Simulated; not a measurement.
A plane-wave DFT run (scalar-relativistic PAW potentials unless the input names others): input and command.

```yaml
crystal:
  lattice:
    - [0.0, 2.8379008, 2.8379008]
    - [2.8379008, 0.0, 2.8379008]
    - [2.8379008, 2.8379008, 0.0]
  atoms:
    - { symbol: Al, position: [0.0, 0.0, 0.0] }
    - { symbol: As, position: [0.25, 0.25, 0.25] }
basis:
  ecutwfc: 420
kpoints:
  mp_grid: { grid: [8, 8, 8] }
hamiltonian:
  xc: pbesol
scf:
  occupations: { method: gaussian, width: 0.02 }
  max_iter: 2
output:
  forces: true
  eigenvalues: true
  stress: true
relax:
  adjacent_minimum: "off"
  f_tol: 0.005
  max_steps: 80
  cell: { stress_tol: 0.05 }
```

```bash
dft run input.yaml --threads 4 --pin off --max-ram 8192MiB --backend cpu --events-out ev --progress --plain --runs-dir out
```

Abridged log:
```
The last accepted step is kept in <dir> (removed where the run ends without a failure and the disk answers)
Pseudopotentials: kind: paw
Pseudopotential: Al, paw, valence charge 3, recommended cutoff 420 eV (normal)
Pseudopotential: As, paw, valence charge 15, recommended cutoff 420 eV (normal)
Functional definition: PBEsol
Crystal: 2 atoms, lattice volume = 45.711 Å³
Basis set: ecut = 420 eV, 893 PW (Γ), exchange–correlation on 54×54×54 points (8 copies of the dense FFT grid, shifted against one another)
Bands: 13, of which v1, the nominal top of the filled ones, is band 9 counted from 1 (8 counted from 0)
Symmetry: 24 space group operations
Space group: F-43m (ITA 216), of the structure as read, at distance tolerance 3.6e-5 Å
k-points: 29 of 512 (time reversal used)
Initial density: superposition of atomic densities (neutral atoms: chi_scale 0, normalization atom), corrected by the library's trained network
Initial wavefunctions: pseudopotential atomic-orbital guess
Functional: x = pbesol(κ = 0.804, μ = 0.12345679), c = pbesol(β = 0.046)
SCF iter   1: F=—  HF=-5338.443636 eV  |F-HF|=—  |Δ(HF+E_count)|=         —  Δρ=2.72e-3  dr2=6.10e-3  ethr=1.77e-3  ⟨swp⟩=3.4  Hψ=4290  notcnv=0
SCF iter   2: F=—  HF=-5338.442128 eV  |F-HF|=—  |Δ(HF+E_count)|=   1.51e-3  Δρ=1.14e-3  dr2=6.08e-4  ethr=3.39e-5  ⟨swp⟩=2.2  Hψ=1956  notcnv=0
```

**Question.** Find the fault.

**Answer.** The fault is too few SCF iterations (scf.max_iter: not typed → 2, the first being the value of the sound run). Setting it back cures it. The log, from which this was withheld above, says: «Error: did not converge after 2 iterations: dr2 = 6.08e-4 (threshold 1.00e-7), under the density mixer `msr1`, which `scf.mixing.algorithm: auto` chose by the deck's other keys (type `scf.mixing.algorithm: msr1` to keep it); raise `scf.max_iter`, which need not help a stalled SCF, or adjust the mixing (`scf.mixing`) or, under a smearing, its width (`scf.occupations.width` …» The run stopped without converging. A reference run from the same start on usual settings converged, and the end of its own relaxation has pressure -0.04 GPa, largest force 0.000 eV/Å, gap on the mesh 1.34 eV.

Time: 0.29 s on 4 threads of AMD EPYC 9R45 96-Core Processor (Zen 5), with other jobs on the host, peak memory 0.32 GiB.